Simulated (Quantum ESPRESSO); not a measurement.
# MnI2 (P-3m1) in Quantum ESPRESSO: settings compared, part 2 of 4

Quantum ESPRESSO 7.5. The steps go on from the part before.

### 3 Dielectric tensor, LDA, collinear spin, ferromagnetic start

pw.in reads:

```
&CONTROL
  calculation = 'scf'
  prefix = 'pwscf'
  outdir = './tmp'
  pseudo_dir = './pseudo'
  tprnfor = .true.
  tstress = .true.
  disk_io = 'low'
/
&SYSTEM
  ibrav = 0
  celldm(1) = 8
  nat = 3
  ntyp = 2
  ecutwfc = 45
  ecutrho = 360
  nbnd = 25
  occupations = 'smearing'
  smearing = 'fd'
  degauss = 0.00367493
  nspin = 2
  starting_magnetization(1) = 0
  starting_magnetization(2) = 0.2667
/
&ELECTRONS
  conv_thr = 6d-10
  electron_maxstep = 120
  mixing_beta = 0.3
/
ATOMIC_SPECIES
I    126.9045 i_lda_v1.uspp.F.UPF
Mn    54.9380 mn_lda_v1.5.uspp.F.UPF
CELL_PARAMETERS alat
  0.9826575848054   0.0000000000000   0.0000000000000
 -0.4913287924027   0.8510064316527   0.0000000000000
  0.0000000000000   0.0000000000000   1.6109915212435
ATOMIC_POSITIONS crystal
I      0.6666666667    0.3333333333    0.7500000000
I      0.3333333333    0.6666666667    0.2500000000
Mn     0.0000000000    0.0000000000    0.0000000000
K_POINTS automatic
4 4 2 0 0 1
```

gamma.in reads:

```
&CONTROL
  calculation = 'bands'
  prefix = 'pwscf'
  outdir = './tmp'
  pseudo_dir = './pseudo'
  disk_io = 'low'
  verbosity = 'high'
/
&SYSTEM
  ibrav = 0
  celldm(1) = 8
  nat = 3
  ntyp = 2
  ecutwfc = 45
  ecutrho = 360
  nbnd = 25
  occupations = 'smearing'
  smearing = 'fd'
  degauss = 0.00367493
  nspin = 2
  starting_magnetization(1) = 0
  starting_magnetization(2) = 0.2667
/
&ELECTRONS
  conv_thr = 1d-08
  electron_maxstep = 120
  mixing_beta = 0.3
  diago_full_acc = .true.
  startingwfc = 'random'
/
ATOMIC_SPECIES
I    126.9045 i_lda_v1.uspp.F.UPF
Mn    54.9380 mn_lda_v1.5.uspp.F.UPF
CELL_PARAMETERS alat
  0.9826575848054   0.0000000000000   0.0000000000000
 -0.4913287924027   0.8510064316527   0.0000000000000
  0.0000000000000   0.0000000000000   1.6109915212435
ATOMIC_POSITIONS crystal
I      0.6666666667    0.3333333333    0.7500000000
I      0.3333333333    0.6666666667    0.2500000000
Mn     0.0000000000    0.0000000000    0.0000000000
K_POINTS crystal
1
0.0 0.0 0.0 1
```

scf2.in reads:

```
&CONTROL
  calculation = 'scf'
  prefix = 'pwscf'
  outdir = './tmp'
  pseudo_dir = './pseudo'
  tprnfor = .true.
  tstress = .true.
  disk_io = 'low'
/
&SYSTEM
  ibrav = 0
  celldm(1) = 8
  nat = 3
  ntyp = 2
  ecutwfc = 45
  ecutrho = 360
  nbnd = 25
  occupations = 'fixed'
  nspin = 2
  starting_magnetization(1) = 0
  starting_magnetization(2) = 0.2667
  tot_magnetization = 5
/
&ELECTRONS
  conv_thr = 1d-13
  electron_maxstep = 120
  mixing_beta = 0.3
  startingpot = 'file'
/
ATOMIC_SPECIES
I    126.9045 i_lda_v1.uspp.F.UPF
Mn    54.9380 mn_lda_v1.5.uspp.F.UPF
CELL_PARAMETERS alat
  0.9826575848054   0.0000000000000   0.0000000000000
 -0.4913287924027   0.8510064316527   0.0000000000000
  0.0000000000000   0.0000000000000   1.6109915212435
ATOMIC_POSITIONS crystal
I      0.6666666667    0.3333333333    0.7500000000
I      0.3333333333    0.6666666667    0.2500000000
Mn     0.0000000000    0.0000000000    0.0000000000
K_POINTS automatic
4 4 2 0 0 1
```

ph.in reads:

```
dielectric of MnI2
&INPUTPH
  prefix = 'pwscf'
  outdir = './tmp'
  tr2_ph = 1d-18
  fildyn = 'dyn'
  niter_ph = 90
  alpha_mix(1) = 0.7
  epsil = .true.
  trans = .false.
  zeu = .true.
/
0.0000000000 0.0000000000 0.0000000000
```

Potentials or basis: GBRV 1.5 LDA.

Command:

```console
$ OMP_NUM_THREADS=1 pw.x -in pw.in > pw.out
$ OMP_NUM_THREADS=1 pw.x -in gamma.in > gamma.out
$ OMP_NUM_THREADS=1 pw.x -in scf2.in > scf2.out
$ OMP_NUM_THREADS=1 ph.x -in ph.in > ph.out
```

pw.out:

```text
This program is part of the open-source Quantum ESPRESSO suite
     for quantum simulation of materials; please cite
[... 9 lines left out ...]
     --------------------
     sticks:   dense  smooth     PW     G-vecs:    dense   smooth      PW
     Sum        1531     769    211                79643    28195    4271

     Using Slab Decomposition

     bravais-lattice index     =            0
     lattice parameter (alat)  =       8.0000  a.u.
     unit-cell volume          =     689.7604 (a.u.)^3
     number of atoms/cell      =            3
     number of atomic types    =            2
     number of electrons       =        29.00
     number of Kohn-Sham states=           25
     kinetic-energy cutoff     =      45.0000  Ry
     charge density cutoff     =     360.0000  Ry
     scf convergence threshold =      6.0E-10
     mixing beta               =       0.3000
     number of iterations used =            8  plain     mixing
     Exchange-correlation=  SLA  PZ   NOGX NOGC
                           (   1   1   0   0   0   0   0)

     celldm(1)=   8.000000  celldm(2)=   0.000000  celldm(3)=   0.000000
     celldm(4)=   0.000000  celldm(5)=   0.000000  celldm(6)=   0.000000

     crystal axes: (cart. coord. in units of alat)
               a(1) = (   0.982658   0.000000   0.000000 )
               a(2) = (  -0.491329   0.851006   0.000000 )
               a(3) = (   0.000000   0.000000   1.610992 )

     reciprocal axes: (cart. coord. in units 2 pi/alat)
               b(1) = (  1.017648  0.587540 -0.000000 )
               b(2) = (  0.000000  1.175079  0.000000 )
               b(3) = (  0.000000 -0.000000  0.620736 )

     PseudoPot. # 1 for I  read from file:
     i_lda_v1.uspp.F.UPF
     Pseudo is Ultrasoft + core correction, Zval =  7.0
     Generated by new atomic code, or converted to UPF format
     Using radial grid of  893 points,  6 beta functions with:
                l(1) =   0
                l(2) =   0
                l(3) =   1
                l(4) =   1
                l(5) =   2
                l(6) =   2
     Q(r) pseudized with  8 coefficients,  rinner =    1.500   1.500   1.500
                                                       1.500   1.500

     PseudoPot. # 2 for Mn read from file:
     mn_lda_v1.5.uspp.F.UPF
     Pseudo is Ultrasoft + core correction, Zval = 15.0
     Generated by new atomic code, or converted to UPF format
     Using radial grid of  859 points,  6 beta functions with:
                l(1) =   0
                l(2) =   0
                l(3) =   1
                l(4) =   1
                l(5) =   2
                l(6) =   2
     Q(r) pseudized with  8 coefficients,  rinner =    0.950   0.950   0.950
                                                       0.950   0.950

     atomic species   valence    mass     pseudopotential
     I                 7.00   126.90450     I ( 1.00)
     Mn               15.00    54.93800     Mn( 1.00)

     Starting magnetic structure
     atomic species   magnetization
     I               0.000
     Mn              0.267

     12 Sym. Ops., with inversion, found

   Cartesian axes

     site n.     atom                  positions (alat units)
         1        I      tau(   1) = (   0.4913288   0.2836688   1.2082436  )
         2        I      tau(   2) = (  -0.0000000   0.5673376   0.4027479  )
         3        Mn     tau(   3) = (   0.0000000   0.0000000   0.0000000  )

     number of k points=     5  Fermi-Dirac smearing, width (Ry)=  0.0037
                       cart. coord. in units 2pi/alat
        k(    1) = (   0.0000000   0.0000000   0.1551839), wk =   0.0625000
        k(    2) = (   0.0000000   0.2937698   0.1551839), wk =   0.1875000
        k(    3) = (   0.0000000  -0.5875396   0.1551839), wk =   0.1875000
        k(    4) = (   0.2544121   0.4406547   0.1551839), wk =   0.3750000
        k(    5) = (   0.0000000   0.2937698  -0.1551839), wk =   0.1875000

     Dense  grid:    79643 G-vectors     FFT dimensions: (  48,  48,  80)

     Smooth grid:    28195 G-vectors     FFT dimensions: (  36,  36,  60)

     Check: negative core charge=   -0.000004
     Generating pointlists ...
     new r_m :   0.2870 (alat units)  2.2960 (a.u.) for type    1
     new r_m :   0.2870 (alat units)  2.2960 (a.u.) for type    2

     Initial potential from superposition of free atoms

     starting charge      28.4997, renormalised to      29.0000
     Starting wfcs are   21 randomized atomic wfcs +    4 random wfcs

     Self-consistent Calculation

     iteration #  1     ecut=    45.00 Ry     beta= 0.30
     Davidson diagonalization with overlap
     ethr =  1.00E-02,  avg # of iterations =  5.3

     Threshold (ethr) on eigenvalues was too large:
     Diagonalizing with lowered threshold

     Davidson diagonalization with overlap
     ethr =  6.10E-04,  avg # of iterations =  1.5

     total energy              =    -340.56012280 Ry
     estimated scf accuracy    <       0.20052767 Ry

     total magnetization       =     5.00 Bohr mag/cell
     absolute magnetization    =     5.00 Bohr mag/cell

     iteration #  2     ecut=    45.00 Ry     beta= 0.30
     Davidson diagonalization with overlap
     ethr =  6.91E-04,  avg # of iterations =  2.0

     total energy              =    -340.59715855 Ry
     estimated scf accuracy    <       0.03780808 Ry

     total magnetization       =     5.00 Bohr mag/cell
     absolute magnetization    =     5.00 Bohr mag/cell
[... 89 lines left out ...]
     total energy              =    -340.60827459 Ry
     estimated scf accuracy    <          9.1E-09 Ry

     total magnetization       =     5.00 Bohr mag/cell
     absolute magnetization    =     5.00 Bohr mag/cell

     iteration # 11     ecut=    45.00 Ry     beta= 0.30
     Davidson diagonalization with overlap
     ethr =  3.13E-11,  avg # of iterations =  1.9

     negative rho (up, down):  0.000E+00 2.730E-04

     Magnetic moment per site  (integrated on atomic sphere of radius R)
     atom   1 (R=0.287)  charge=  4.7094  magn=  0.1125
     atom   2 (R=0.287)  charge=  4.7094  magn=  0.1125
     atom   3 (R=0.287)  charge= 13.6125  magn=  4.4482

     End of self-consistent calculation

 ------ SPIN UP ------------

          k = 0.0000 0.0000 0.1552 (  3532 PWs)   bands (ev):

   -76.1024 -45.1975 -45.1975 -45.1901  -8.3272  -7.7934   0.2224   1.3436
     1.3436   2.1170   2.1170   2.2961   3.0846   3.6449   3.6449   4.5593
     4.5593   7.7463   8.5451  10.5315  10.5315  12.1502  12.7209  12.8840
    12.8840

          k = 0.0000 0.2938 0.1552 (  3528 PWs)   bands (ev):

   -76.1024 -45.1980 -45.1976 -45.1900  -8.0488  -7.6514   0.4029   1.0288
     1.3803   1.4273   2.0356   2.1667   2.7352   3.2700   3.2910   3.6036
     4.3084   7.7453   9.5130  11.0613  11.3568  11.3630  11.8837  12.5413
    13.7248

          k = 0.0000-0.5875 0.1552 (  3504 PWs)   bands (ev):

   -76.1024 -45.1985 -45.1977 -45.1899  -7.6671  -7.5630  -0.1025   0.7575
     1.3647   1.3936   2.0718   2.2714   2.2727   2.4417   2.5398   4.1539
     4.3428   7.1506   8.9629  10.2897  10.5548  11.0760  12.7143  14.5395
    15.3823

          k = 0.2544 0.4407 0.1552 (  3506 PWs)   bands (ev):

   -76.1024 -45.1983 -45.1979 -45.1899  -7.6954  -7.5382   0.3152   0.7785
     1.2140   1.4521   1.5528   2.0394   2.3344   2.4537   2.7976   3.7051
     4.2618   7.9322   9.6282  10.6369  11.2180  11.5182  11.9203  13.0593
    13.8106

          k = 0.0000 0.2938-0.1552 (  3528 PWs)   bands (ev):

   -76.1024 -45.1980 -45.1976 -45.1900  -8.0417  -7.6606   0.5559   0.9624
     1.4205   1.4805   2.0109   2.2013   2.5249   2.6935   3.1442   4.2549
     4.4870   8.3409   9.1045  10.3573  10.8011  11.0193  12.1820  13.3419
    14.1244

 ------ SPIN DOWN ----------

          k = 0.0000 0.0000 0.1552 (  3532 PWs)   bands (ev):

   -71.3852 -40.6241 -40.6241 -40.6143  -8.1836  -7.6775   0.6595   2.9148
     2.9148   3.1765   3.8045   3.8045   5.7896   5.7896   5.8688   6.8136
     6.8136   8.3745   8.9455  11.1739  11.1739  12.6244  13.1017  13.4329
    13.4329

          k = 0.0000 0.2938 0.1552 (  3528 PWs)   bands (ev):

   -71.3852 -40.6249 -40.6243 -40.6142  -7.9149  -7.5342   0.8381   1.8343
     2.0954   2.7255   3.3599   3.4070   5.6560   6.0746   6.2233   6.4658
     6.6586   8.5471   9.8984  11.5627  11.7482  12.0562  12.4179  12.9756
    14.0690

          k = 0.0000-0.5875 0.1552 (  3504 PWs)   bands (ev):

   -71.3852 -40.6257 -40.6244 -40.6140  -7.5509  -7.4390   0.3414   0.9924
     2.2568   2.6490   2.7881   2.8864   5.5053   6.1427   6.1744   6.8134
     6.8964   7.9781   9.3924  10.7322  11.2164  11.6445  13.0237  14.8352
    15.8128

          k = 0.2544 0.4407 0.1552 (  3506 PWs)   bands (ev):

   -71.3852 -40.6254 -40.6248 -40.6140  -7.5746  -7.4186   0.7622   1.1637
     1.8379   2.2707   2.4260   2.9466   5.9275   6.0553   6.1537   6.5530
     6.8595   8.7932  10.0413  11.0689  11.6171  12.0149  12.3847  13.3764
    14.2740

          k = 0.0000 0.2938-0.1552 (  3528 PWs)   bands (ev):

   -71.3852 -40.6249 -40.6243 -40.6142  -7.9090  -7.5416   0.9724   1.5928
     2.3033   2.8599   3.1718   3.1798   5.6537   6.0700   6.1196   6.7365
     6.7983   9.1973   9.5731  10.8797  11.3374  11.6760  12.4040  13.6451
    14.4327

     the Fermi energy is     5.0280 ev

!    total energy              =    -340.60827459 Ry
     estimated scf accuracy    <          2.2E-10 Ry
     smearing contrib. (-TS)   =      -0.00000118 Ry
     internal energy E=F+TS    =    -340.60827341 Ry

     The total energy is F=E-TS. E is the sum of the following terms:
     one-electron contribution =    -205.29291725 Ry
     hartree contribution      =     110.69394024 Ry
     xc contribution           =    -121.17400006 Ry
     ewald contribution        =    -124.83529634 Ry

     total magnetization       =     5.00 Bohr mag/cell
     absolute magnetization    =     5.00 Bohr mag/cell

     convergence has been achieved in  11 iterations

     negative rho (up, down):  0.000E+00 2.730E-04

     Forces acting on atoms (cartesian axes, Ry/au):

     atom    1 type  1   force =     0.00000000    0.00000000    0.02552879
     atom    2 type  1   force =     0.00000000    0.00000000   -0.02552879
     atom    3 type  2   force =     0.00000000   -0.00000000    0.00000000

     Total force =     0.036103     Total SCF correction =     0.000015

     Computing stress (Cartesian axis) and pressure

     negative rho (up, down):  0.000E+00 2.730E-04
          total   stress  (Ry/bohr**3)                   (kbar)     P=      -38.98
  -0.00025860  -0.00000000   0.00000000          -38.04       -0.00        0.00
   0.00000000  -0.00025860   0.00000000            0.00      -38.04        0.00
   0.00000000   0.00000000  -0.00027765            0.00        0.00      -40.84

=------------------------------------------------------------------------------=
   JOB DONE.
=------------------------------------------------------------------------------=
```

It took 12 min on 1 thread of Intel Xeon at 2.50GHz (Skylake/Cascade Lake), shared host; peak memory 0.34 GiB.

What came out:

```yaml
Free_energy: -4634.2117 eV
Pressure: -3.9 GPa
Largest_force: 0.656 eV/Å
Net_moment: 5.00 μB per cell
Absolute_moment: 5.00 μB per cell
Site_moments: I +0.11; Mn +4.45 μB
Valence_electrons_inside_the_program's_atomic_spheres: I 4.71; Mn 13.61
Electronic_dielectric_tensor_diagonal: 7.04, 7.04, 4.95
Born_charges_mean_of_the_diagonal: I -1.44; Mn +2.58 e
```

Forces in eV/Å, atoms in the order of the input:
```
I    0.000  0.000  0.656
I    0.000  0.000 -0.656
Mn   0.000  0.000  0.000
```

Electronic dielectric tensor:
```
7.04 0.00 0.00
0.00 7.04 0.00
0.00 0.00 4.95
```

Born effective charge tensors (e):
atom 1, I
```
-1.80  0.00  0.00
 0.00 -1.80  0.00
 0.00  0.00 -0.74
```
atom 2, I
```
-1.80  0.00  0.00
 0.00 -1.80  0.00
 0.00  0.00 -0.74
```
atom 3, Mn
```
3.13 0.00 0.00
0.00 3.13 0.00
0.00 0.00 1.48
```

Caveat: the k mesh is coarse (spacing up to 0.46 Å⁻¹), so the values aren't converged; the mesh is thin for the dielectric tensor, Born charges and intensities, which usually come out too large; the cell is more than 3 GPa from zero pressure, which shifts response properties; the Born charges break their sum rule by 0.31 e, a sign of too thin a mesh; the cell's inner coordinates are idealised or old, which leaves forces on the atoms.

(Part 2 of 4 ends here.)
